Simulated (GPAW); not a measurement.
Crystal: CdS (Greenockite).

```
CELL_PARAMETERS angstrom
4.15000 0.00000 0.00000
-2.07500 3.59401 0.00000
0.00000 0.00000 6.73700
ATOMIC_POSITIONS crystal
Cd 0.66667 0.33333 0.50000
Cd 0.33333 0.66667 0.00000
S 0.66667 0.33333 0.87500
S 0.33333 0.66667 0.37500
```

* Program: GPAW 26.7.0
* Task: relaxation of cell and atoms
* Functional: PBEsol
* Dispersion: D3
* Potentials or basis: PAW data sets generated in the run's folder for this functional
* Cutoff: 600 eV
* Basis: pw
* k mesh: 6 × 6 × 3
* Occupations: fermi-dirac, width 0.05 eV
* Spin: no spin polarisation

At the start: pressure -2.9 GPa; volume 25.12 Å³/atom.

Task: Where does the relaxation end?

Result: Over 6 steps the energy falls by 11.3 meV/atom and the volume is 23.95 Å³/atom (-4.7 %); space group P6_3mc (No. 186, to 0.05 Å).

The path:
```csv
step,energy change (eV),largest force (eV/Å),pressure (GPa),volume (Å³)
1,0.0000,0.0749,-2.93,100.48
2,-0.0088,0.0639,-2.66,99.99
3,-0.0443,0.0458,0.16,95.55
4,-0.0448,0.0287,-0.07,95.87
5,-0.0449,0.0197,-0.08,95.88
6,-0.0450,0.0047,-0.02,95.80
```

Final structure:
```yaml
crystal:
  lattice:
    - [4.08372, 0.00000, 0.00000]
    - [-2.04186, 3.53661, 0.00000]
    - [0.00000, 0.00000, 6.63310]
  atoms:
    - { symbol: Cd, position: [0.66667, 0.33333, 0.49896] }
    - { symbol: Cd, position: [0.33333, 0.66667, 0.99896] }
    - { symbol: S, position: [0.66667, 0.33333, 0.87604] }
    - { symbol: S, position: [0.33333, 0.66667, 0.37604] }
```

Caveat: the real-space grid changes only in steps as the cell moves.

Time and hardware: the PBEsol+D3 cell relaxation behind this (4 atoms in its input) took 3.2 min on one thread of Arm Neoverse V1. The host was shared, so the time is rough.
